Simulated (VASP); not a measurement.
# H2CNO (C2H4N2O2) (P2_1/c) in VASP: a series of runs

The runs below take H2CNO (C2H4N2O2) through single point, with PBE+D3(BJ).

All numbers are computed with VASP 6.6.1; they aren't measurements. Logs are shortened: lines on timing, memory, paths and dates and some standing lists are left out, and cuts for length are marked.

## 1. Starting point

Symmetry: P2_1/c, No. 14, monoclinic system. The conventional cell has a = 3.511 Å, b = 6.209 Å, c = 8.977 Å, α = 90.00°, β = 112.63°, γ = 90.00°. H (site symmetry 1) is surrounded by 1 N at 1.05 Å. Around H (site symmetry 1) lie 1 C at 1.10 Å. C (site symmetry 1) has 1 H at 1.10 Å and 1 O at 1.25 Å as nearest neighbours. N (site symmetry 1) has 1 H at 1.05 Å as nearest neighbours. Around O (site symmetry 1) lie 1 C at 1.25 Å.

## 2. Single point, PBE+D3(BJ)

Input file INCAR:

```
SYSTEM = H2CNO
  PREC = Accurate
  ENCUT = 520
  EDIFF = 1E-7
  ISMEAR = 0
  SIGMA = 0.1
  LREAL = Auto
  LASPH = .True.
  NELM = 100
  ALGO = Fast
  ISIF = 2
  LWAVE = .False.
  LCHARG = .False.
  GGA = PE
  IVDW = 12
  NBANDS = 50
```

Input file KPOINTS:

```
regular mesh
0
Gamma
  6 4 4
  0 0 0
```

Input file POSCAR:

```
H2CNO
1.0
    3.5114186538      0.0000000000     -0.0116785987
    0.0000000000      6.2090204407      0.0000000000
   -3.4268200136      0.0000000000      8.2968091731
H C N O
8 4 4 4
Direct
    0.7075799341      0.8297614786      0.9008538337
    0.2924200659      0.3297614786      0.5991461663
    0.2924200659      0.1702385214      0.0991461663
    0.7075799341      0.6702385214      0.4008538337
    0.9824727418      0.6162743606      0.1282051976
    0.0175272582      0.1162743606      0.3717948024
    0.0175272582      0.3837256394      0.8717948024
    0.9824727418      0.8837256394      0.6282051976
    0.1107477294      0.7801928661      0.1389639171
    0.8892522706      0.2801928661      0.3610360829
    0.8892522706      0.2198071339      0.8610360829
    0.1107477294      0.7198071339      0.6389639171
    0.9371719900      0.8958856977      0.0038670014
    0.0628280100      0.3958856977      0.4961329986
    0.0628280100      0.1041143023      0.9961329986
    0.9371719900      0.6041143023      0.5038670014
    0.3875723436      0.8495433174      0.2643486920
    0.6124276564      0.3495433174      0.2356513080
    0.6124276564      0.1504566826      0.7356513080
    0.3875723436      0.6504566826      0.7643486920
```

Potentials or basis: VASP PAW PBE potentials, release 64 (H, C, N, O).

On the command line:

```
cat potpaw_PBE.64/H/POTCAR potpaw_PBE.64/C/POTCAR potpaw_PBE.64/N/POTCAR potpaw_PBE.64/O/POTCAR > POTCAR
mpirun -np 1 vasp_std > vasp.out
```

OUTCAR:

```text
SYSTEM = H2CNO
   PREC = Accurate
   ENCUT = 520
   EDIFF = 1E-7
   ISMEAR = 0
   LREAL = Auto
   LASPH = .True.
   NELM = 100
   ISIF = 2
   GGA = PE
   IVDW = 12
 IVDW          = 12

 ion  position               nearest neighbor table
   1  0.708  0.830  0.901-  13 1.05
   2  0.292  0.330  0.599-  14 1.05
   3  0.292  0.170  0.099-  15 1.05
   4  0.708  0.670  0.401-  16 1.05
   5  0.982  0.616  0.128-   9 1.10
   6  0.018  0.116  0.372-  10 1.10
   7  0.018  0.384  0.872-  11 1.10
   8  0.982  0.884  0.628-  12 1.10
   9  0.111  0.780  0.139-   5 1.10  17 1.25  13 1.34
  10  0.889  0.280  0.361-   6 1.10  18 1.25  14 1.34
  11  0.889  0.220  0.861-   7 1.10  19 1.25  15 1.34
  12  0.111  0.720  0.639-   8 1.10  20 1.25  16 1.34
  13  0.937  0.896  0.004-   1 1.05   9 1.34  15 1.38
  14  0.063  0.396  0.496-   2 1.05  10 1.34  16 1.38
  15  0.063  0.104  0.996-   3 1.05  11 1.34  13 1.38
  16  0.937  0.604  0.504-   4 1.05  12 1.34  14 1.38
  17  0.388  0.850  0.264-   9 1.25
  18  0.612  0.350  0.236-  10 1.25
  19  0.612  0.150  0.736-  11 1.25
  20  0.388  0.650  0.764-  12 1.25

  LATTYP: Found a simple monoclinic cell.
 ALAT       =     3.5114380746
 B/A-ratio  =     1.7682272359
 C/A-ratio  =     2.3595923668
 COS(beta)  =    -0.0068846112

  Lattice vectors:

 A1 = (   3.5114186538,   0.0000000000,  -0.0116785987)
 A2 = (   0.0000000000,  -6.2090204407,   0.0000000000)
 A3 = (  -0.0845986402,   0.0000000000,  -8.2851305744)

Analysis of symmetry for initial positions (statically):
=====================================================================
 Subroutine PRICEL returns:
 Original cell was already a primitive cell.

 Routine SETGRP: Setting up the symmetry group for a
 simple monoclinic supercell.

 Subroutine GETGRP returns: Found  4 space group operations
 (whereof  2 operations were pure point group operations)
 out of a pool of  4 trial point group operations.

The static configuration has the point symmetry S_2 .
 The point group associated with its full space group is C_2h.

Analysis of symmetry for dynamics (positions and initial velocities):
=====================================================================
 Subroutine PRICEL returns:
 Original cell was already a primitive cell.

 Routine SETGRP: Setting up the symmetry group for a
 simple monoclinic supercell.

 Subroutine GETGRP returns: Found  4 space group operations
 (whereof  2 operations were pure point group operations)
 out of a pool of  4 trial point group operations.

The dynamic configuration has the point symmetry S_2 .
 The point group associated with its full space group is C_2h.

 Subroutine INISYM returns: Found  4 space group operations
 (whereof  2 operations are pure point group operations),
 and found     1 'primitive' translations

----------------------------------------------------------------------------------------

                                     Primitive cell

  volume of cell :     180.6424

  direct lattice vectors                    reciprocal lattice vectors
     3.511418654  0.000000000 -0.011678599     0.285176926  0.000000000  0.117786245
     0.000000000  6.209020441  0.000000000     0.000000000  0.161056001  0.000000000
    -3.426820014  0.000000000  8.296809173     0.000401415  0.000000000  0.120694059

  length of vectors
     3.511438075  6.209020441  8.976644020     0.308544128  0.161056001  0.120694727

  position of ions in fractional coordinates (direct lattice)
     0.707579934  0.829761479  0.900853834
     0.292420066  0.329761479  0.599146166
     0.292420066  0.170238521  0.099146166
     0.707579934  0.670238521  0.400853834
     0.982472742  0.616274361  0.128205198
     0.017527258  0.116274361  0.371794802
[... 12 lines left out ...]
     0.612427656  0.150456683  0.735651308
     0.387572344  0.650456683  0.764348692

  ion indices of the primitive-cell ions
   primitive index   ion index
                 1           1
                 2           2
                 3           3
                 4           4
                 5           5
                 6           6
[... 12 lines left out ...]
                19          19
                20          20

----------------------------------------------------------------------------------------

 KPOINTS: regular mesh

Automatic generation of k-mesh.
 Grid dimensions read from file:
 generate k-points for:    6    4    4

 Generating k-lattice:

  Cartesian coordinates                     Fractional coordinates (reciprocal lattice)
     0.047529488  0.000000000  0.019631041     0.166666667  0.000000000  0.000000000
     0.000000000  0.040264000  0.000000000     0.000000000  0.250000000  0.000000000
     0.000100354  0.000000000  0.030173515     0.000000000  0.000000000  0.250000000

  Length of vectors
     0.051424021  0.040264000  0.030173682

  Shift w.r.t. Gamma in fractional coordinates (k-lattice)
     0.000000000  0.000000000  0.000000000

 Subroutine IBZKPT returns following result:
 ===========================================

 Found     42 irreducible k-points:

 Following reciprocal coordinates:
            Coordinates               Weight
  0.000000  0.000000  0.000000      1.000000
  0.166667  0.000000  0.000000      2.000000
  0.333333  0.000000  0.000000      2.000000
  0.500000  0.000000 -0.000000      1.000000
  0.000000  0.250000  0.000000      2.000000
  0.166667  0.250000  0.000000      4.000000
[... 16 lines left out ...]
 -0.333333  0.250000  0.250000      4.000000
 -0.166667  0.250000  0.250000      4.000000
 [... further k-points ...]
   k-points           NKPTS =     42   k-points in BZ     NKDIM =     42   number of bands    NBANDS=     50
   number of dos      NEDOS =    301   number of ions     NIONS =     20
   total plane-waves  NPLWV =  94080
   dimension x,y,z NGX =    28 NGY =   48 NGZ =   70
   dimension x,y,z NGXF=    56 NGYF=   96 NGZF=  140
   ions per type =               8   4   4   4
   NGX,Y,Z   is equivalent  to a cutoff of  13.26, 12.85, 12.96 a.u.
   NGXF,Y,Z  is equivalent  to a cutoff of  26.51, 25.70, 25.93 a.u.
 SYSTEM =  H2CNO
   PREC   = accura    normal or accurate (medium, high low for compatibility)
   ISTART =      0    job   : 0-new  1-cont  2-samecut
   ICHARG =      2    charge: 1-file 2-atom 10-const
   ISPIN  =      1    spin polarized calculation?
   LNONCOLLINEAR =      F non collinear calculations
   LSORBIT =      F    spin-orbit coupling
   LASPH  =      T    aspherical Exc in radial PAW
   ENCUT  =  520.0 eV  38.22 Ry    6.18 a.u.   6.53 11.54 16.69*2*pi/ulx,y,z
   NELM   =    100;   NELMIN=  2; NELMDL= -5     # of ELM steps
   EDIFF  = 0.1E-06   stopping-criterion for ELM
   LREAL  =      T    real-space projection
   EDIFFG = 0.1E-05   stopping-criterion for IOM
   NSW    =      0    number of steps for IOM
   IBRION =     -1    ionic relax: 0-MD 1-quasi-New 2-CG
   NFREE  =      0    steps in history (QN), initial steepest desc. (CG)
   ISIF   =      2    stress and relaxation
   ISYM   =      2    0-nonsym 1-usesym 2-fastsym
   POTIM  = 0.5000    time-step for ionic-motion
   TEBEG  =    0.0;   TEEND  =   0.0 temperature during run
   PSTRESS=    0.0 pullay stress
   NELECT =      68.0000    total number of electrons
   NUPDOWN=      -1.0000    fix difference up-down
   EMIN   =  10.00;   EMAX   =-10.00  energy-range for DOS
   EFERMI =   0.00;   METHOD = LEGACY
   ISMEAR =     0;   SIGMA  =   0.10  broadening in eV -4-tet -1-fermi 0-gaus
   EFERMI_NEDOS =   21; number of points for ismear=-14 and -15
   IALGO  =     68    algorithm
   IMIX   =      4    mixing-type and parameters
     AMIX     =   0.40;   BMIX     =  1.00
     AMIX_MAG =   1.60;   BMIX_MAG =  1.00
  volume/ion in A,a.u.               =       9.03        60.95
  Fermi-wavevector in a.u.,A,eV,Ry     =   1.182055  2.233761 19.010811  1.397255
  Thomas-Fermi vector in A             =   2.318317
   LORBIT       =      0    0 simple, 1 ext, 2 COOP (PROOUT), +10 PAW based schemes
   GGA     = PE    functional components
   LHFCALC =     F    Hartree Fock is set to
   AEXX    =    0.0000 exact exchange contribution
   IVDW    =    12    specifies the selected vdW correction
   LEPSILON=     F    determine dielectric tensor
   LRPA    =     F    only Hartree local field effects (RPA)
 non-spin polarized calculation
 RMM-DIIS sequential band-by-band and
 Gauss-broadening in eV      SIGMA  =   0.10
  energy-cutoff  :      520.00
  volume of cell :      180.64
 maximum number of plane-waves:      4903
 NGX is ok and might be reduce to    28
   NGX = 13   NGY = 23   NGZ = 33

 number of electron      67.9999990 magnetization

 Free energy of the ion-electron system (eV)
  ---------------------------------------------------
  ext. energy  EPLUGINS =         0.00000000
  ---------------------------------------------------
  free energy    TOTEN  =      -125.62233588 eV

  energy without entropy =     -125.62233588  energy(sigma->0) =     -125.62233588

 E-fermi :   0.4788     XC(G=0):  -8.5379

 val. band max:        0.0141936457   @ k =   0.5000   0.0000  -0.0000
 cond. band min:       3.5365126731   @ k =   0.5000   0.0000  -0.0000
 fundamental gap:      3.5223190274
 Fermi energy:         0.4788329635

 k-point     1 :       0.0000    0.0000    0.0000
  band No.  band energies     occupation
      1     -21.7157      2.00000
      2     -21.4527      2.00000
      3     -20.7071      2.00000
      4     -20.6310      2.00000
      5     -19.5841      2.00000
      6     -19.3188      2.00000
[... 38 lines left out ...]
     45       8.9794      0.00000
     46       9.4031      0.00000

 k-point     2 :       0.1667    0.0000    0.0000
  band No.  band energies     occupation
      1     -21.6452      2.00000
      2     -21.4870      2.00000
      3     -20.6647      2.00000
      4     -20.6154      2.00000
      5     -19.5162      2.00000
      6     -19.3645      2.00000
[... 1070 lines left out ...]
 k-point    24 :      -0.1667    0.2500    0.2500
  band No.  band energies     occupation
      1     -21.6466      2.00000
      2     -21.4751      2.00000
      3     -20.6702      2.00000
      4     -20.6214      2.00000
      5     -19.5299      2.00000
      6     -19.3525      2.00000
[... 38 lines left out ...]
     45       8.9619      0.00000
     46       9.6687      0.00000

 [... further k-points ...]

 [bands above 46 left out]

------------------------ aborting loop because EDIFF is reached ----------------------------------------

 Edisp (eV)   -1.43466

 E8    (eV) :    -0.3419

  FORCE on cell =-STRESS in cart. coord.  units (eV):
  Direction    XX          YY          ZZ          XY          YZ          ZX
  --------------------------------------------------------------------------------------
  -------------------------------------------------------------------------------------
  Total       0.21460    -0.01963     1.00659     0.00000     0.00000     0.56230
  in kB       1.90338    -0.17413     8.92774     0.00000     0.00000     4.98726
  external pressure =        3.55 kB  Pullay stress =        0.00 kB

 VOLUME and BASIS-vectors are now :
 -----------------------------------------------------------------------------
  energy-cutoff  :      520.00
  volume of cell :      180.64
      direct lattice vectors                 reciprocal lattice vectors
     3.511418654  0.000000000 -0.011678599     0.285176926  0.000000000  0.117786245
     0.000000000  6.209020441  0.000000000     0.000000000  0.161056001  0.000000000
    -3.426820014  0.000000000  8.296809173     0.000401415  0.000000000  0.120694059

 POSITION                                       TOTAL-FORCE (eV/Angst)
 -----------------------------------------------------------------------------------
     -0.60245      5.15201      7.46595        -0.003809     -0.022596      0.006717
     -1.02636      2.04750      4.96759         0.003809     -0.022596     -0.006717
      0.68705      1.05701      0.81918         0.003809      0.022596     -0.006717
      1.11096      4.16152      3.31754        -0.003809      0.022596      0.006717
      3.01054      3.82646      1.05222         0.005388      0.018588     -0.009796
     -1.21253      0.72195      3.08451        -0.005388      0.018588      0.009796
[... 12 lines left out ...]
     -0.37045      0.93419      6.09641        -0.166447     -0.109396     -0.321043
     -1.25836      4.03870      6.33713         0.166447     -0.109396      0.321043
 -----------------------------------------------------------------------------------
    total drift:                                0.000000      0.000000     -0.000000

  FREE ENERGIE OF THE ION-ELECTRON SYSTEM (eV)
  ---------------------------------------------------
  free  energy   TOTEN  =      -127.0569986239 eV

  energy  without entropy=     -127.0569986239  energy(sigma->0) =     -127.05699862
```

Wall time 5.3 min (1 thread of Intel Xeon 6975P-C (Granite Rapids), shared host); peak memory 0.45 GiB.

What came out:

| Item | Value |
| --- | --- |
| Free energy | -127.0570 eV |
| Pressure | 0.4 GPa |
| Largest force | 0.378 eV/Å |
| Band gap on the k mesh | 3.52 eV, direct |
| Dispersion energy per atom | -0.072 eV |

Forces on the atoms (eV/Å):
```
H   -0.004 -0.023  0.007
H    0.004 -0.023 -0.007
H    0.004  0.023 -0.007
H   -0.004  0.023  0.007
H    0.005  0.019 -0.010
H   -0.005  0.019  0.010
H   -0.005 -0.019  0.010
H    0.005 -0.019 -0.010
C   -0.169 -0.152 -0.282
C    0.169 -0.152  0.282
C    0.169  0.152  0.282
C   -0.169  0.152 -0.282
N   -0.007  0.010 -0.007
N    0.007  0.010  0.007
N    0.007 -0.010  0.007
N   -0.007 -0.010 -0.007
O    0.166  0.109  0.321
O   -0.166  0.109 -0.321
O   -0.166 -0.109 -0.321
O    0.166 -0.109  0.321
```

Stress tensor (GPa, compression positive):
```
 0.19  0.00  0.50
 0.00 -0.02  0.00
 0.50  0.00  0.89
```

Caveat: the standard files for N, O and F lose accuracy on very short bonds. A k mesh can miss the band edges.

(Continued in part 2 of 2.)
